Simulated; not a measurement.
MnPd:

```
Pd Mn
1.0
     3.11013    0.00000    0.00000
     0.00000    3.11013    0.00000
     0.00000    0.00000    3.11013
Pd Mn
1 1
Direct
  0.50000 0.50000 0.50000
  0.00000 0.00000 0.00000
```

The cell comes from a database or a generator and needn't be the stable form of this composition.

- Program: an electronic-structure code
- Task: single point
- Functional: PBE
- Potentials or basis: built-in PAW
- Cutoff: 420 eV (not typed: the program's choice for these potentials)
- k mesh: 9 × 9 × 9
- Occupations: fermi-dirac, width 0.05 eV
- Spin: collinear spin, ferromagnetic start
- Starting moments: [0.0, 4.0] μB

On this cell: pressure 1.2 GPa; largest force zero by symmetry; net moment 4.36 μB per cell; site moments Pd +0.34; Mn +3.90 μB; band gap on the k mesh none (metal or under the smearing width).

The same run follows on a disturbed copy (atoms moved at random, drawn with an rms of 0.05 Å):

```
Pd Mn
1.0
     3.11013    0.00000    0.00000
     0.00000    3.11013    0.00000
     0.00000    0.00000    3.11013
Pd Mn
1 1
Direct
  0.50463 0.49761 0.49017
  0.01549 0.97644 0.00981
```

Question: What does the disturbed cell give?

Answer: The energy (extrapolated to zero smearing) moves by +12.1 meV/atom; pressure 1.6 GPa; largest force 0.512 eV/Å; net moment 4.35 μB per cell; site moments Pd +0.34; Mn +3.85 μB; band gap on the k mesh none (metal or under the smearing width).

Forces on the atoms (eV/Å):
```
Pd   0.182 -0.351  0.326
Mn  -0.182  0.351 -0.326
```

Stress tensor (GPa, compression positive):
```
 1.75 -0.19  0.18
-0.19  1.52 -0.35
 0.18 -0.35  1.56
```

Timing: of two timed runs behind this (PBE single point; inputs of 2 atoms), the shorter took 4.2 s of wall time and the longer 54 s, on 2 threads of Intel Xeon at 2.7 GHz. Launch command: `dft run input.yaml --threads 2 --pin off --max-ram 5120MiB --backend cpu --events-out ev --progress --plain --runs-dir out`. The hosts were shared, and the program was a development build.
